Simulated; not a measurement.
Where the states of Ni3Se2 lie

```
Ni Se
1.0
     3.00733    1.73628    2.42852
    -3.00733    1.73628    2.42852
     0.00000   -3.47256    2.42852
Ni Se
3 2
Direct
  0.00000 0.25000 0.75000
  0.75000 0.00000 0.25000
  0.25000 0.75000 0.00000
  0.26000 0.26000 0.26000
  0.74000 0.74000 0.74000
```

The conventional cell has a = 6.015 Å, b = 6.015 Å, c = 7.286 Å, α = 90.00°, β = 90.00°, γ = 120.00°. Around Ni (atom 1) lie 4 Se at 2.36 to 2.42 Å and 4 Ni at 2.58 to 2.60 Å. Around Se (atom 4) lie 6 Ni at 2.36 to 2.42 Å.

The cell is COD entry 9009243, as deposited and not checked against the literature; nothing was relaxed.

The calculation used DFT, PBE, all-electron LAPW, scalar-relativistic.

Numerical set-up: a Γ-centred 7×7×7 k mesh, Fermi–Dirac smearing of 0.05 eV, basis error target 0.5 meV/atom, spin-polarised from start moments Ni1 1.5, Ni2 1.5, Ni3 1.5 μB (the moments died away, and the run ended non-magnetic).

Question: Which of the resolved shells contributes most within 0.3 eV of the Fermi level?

Answer: Ni 3d, with 70 % of all states there; Se 4p follows with 22 %.

Question: Where is the centre of the filled Ni 3d states between -14 eV and the top of the filled states?

Answer: -2.00 eV from the Fermi level.

Question: Tabulate the density of states.

Answer: States per eV and cell, averaged over 0.6 eV, from -7.6 to 5.4 eV, with energies (bin centres) from the Fermi level; empty bins are left out. The partial columns, the largest 4 alone, are projections on Löwdin-orthogonalised atomic shells (those that the program's projection atoms carry: the occupied ones and, for some elements, an empty d or f shell; other empty shells have no column), summed over atoms of an element. Weights on diffuse s and p shells depend on that basis and aren't pure angular character.
```json
{"E (eV)": "-7.4", "total": "0.05", "Ni 3d": "0.00", "Se 4p": "0.03", "Ni 4s": "0.01", "Se 4s": "0.00"}
{"E (eV)": "-6.8", "total": "2.72", "Ni 3d": "0.25", "Se 4p": "1.76", "Ni 4s": "0.62", "Se 4s": "0.07"}
{"E (eV)": "-6.2", "total": "2.93", "Ni 3d": "0.36", "Se 4p": "1.89", "Ni 4s": "0.54", "Se 4s": "0.09"}
{"E (eV)": "-5.6", "total": "1.96", "Ni 3d": "0.36", "Se 4p": "1.34", "Ni 4s": "0.18", "Se 4s": "0.04"}
{"E (eV)": "-5.0", "total": "4.91", "Ni 3d": "1.42", "Se 4p": "3.21", "Ni 4s": "0.18", "Se 4s": "0.03"}
{"E (eV)": "-4.4", "total": "5.46", "Ni 3d": "2.02", "Se 4p": "3.23", "Ni 4s": "0.11", "Se 4s": "0.02"}
{"E (eV)": "-3.8", "total": "1.97", "Ni 3d": "0.77", "Se 4p": "1.14", "Ni 4s": "0.01", "Se 4s": "0.01"}
{"E (eV)": "-3.2", "total": "0.02", "Ni 3d": "0.02", "Se 4p": "0.00", "Ni 4s": "0.00", "Se 4s": "0.00"}
{"E (eV)": "-2.6", "total": "6.63", "Ni 3d": "6.12", "Se 4p": "0.18", "Ni 4s": "0.09", "Se 4s": "0.02"}
{"E (eV)": "-2.0", "total": "10.41", "Ni 3d": "9.50", "Se 4p": "0.33", "Ni 4s": "0.26", "Se 4s": "0.04"}
{"E (eV)": "-1.4", "total": "16.04", "Ni 3d": "14.98", "Se 4p": "0.53", "Ni 4s": "0.18", "Se 4s": "0.07"}
{"E (eV)": "-0.8", "total": "7.50", "Ni 3d": "6.49", "Se 4p": "0.68", "Ni 4s": "0.09", "Se 4s": "0.07"}
{"E (eV)": "-0.2", "total": "3.04", "Ni 3d": "2.20", "Se 4p": "0.61", "Ni 4s": "0.05", "Se 4s": "0.06"}
{"E (eV)": "0.4", "total": "3.16", "Ni 3d": "2.01", "Se 4p": "0.97", "Ni 4s": "0.04", "Se 4s": "0.04"}
{"E (eV)": "1.0", "total": "3.15", "Ni 3d": "1.77", "Se 4p": "1.22", "Ni 4s": "0.06", "Se 4s": "0.02"}
{"E (eV)": "1.6", "total": "0.04", "Ni 3d": "0.02", "Se 4p": "0.01", "Ni 4s": "0.01", "Se 4s": "0.00"}
{"E (eV)": "2.2", "total": "0.16", "Ni 3d": "0.02", "Se 4p": "0.02", "Ni 4s": "0.07", "Se 4s": "0.01"}
{"E (eV)": "2.8", "total": "0.55", "Ni 3d": "0.06", "Se 4p": "0.06", "Ni 4s": "0.24", "Se 4s": "0.04"}
{"E (eV)": "3.4", "total": "1.93", "Ni 3d": "0.18", "Se 4p": "0.23", "Ni 4s": "0.79", "Se 4s": "0.13"}
{"E (eV)": "4.0", "total": "2.87", "Ni 3d": "0.24", "Se 4p": "0.36", "Ni 4s": "1.03", "Se 4s": "0.13"}
{"E (eV)": "4.6", "total": "1.42", "Ni 3d": "0.10", "Se 4p": "0.21", "Ni 4s": "0.47", "Se 4s": "0.05"}
{"E (eV)": "5.2", "total": "2.16", "Ni 3d": "0.12", "Se 4p": "0.27", "Ni 4s": "0.57", "Se 4s": "0.04"}
```

Time and hardware: the run behind this (5 atoms in its input) needed 2.8 min (wall time) on 2 threads (processor not recorded). The program was a development build.
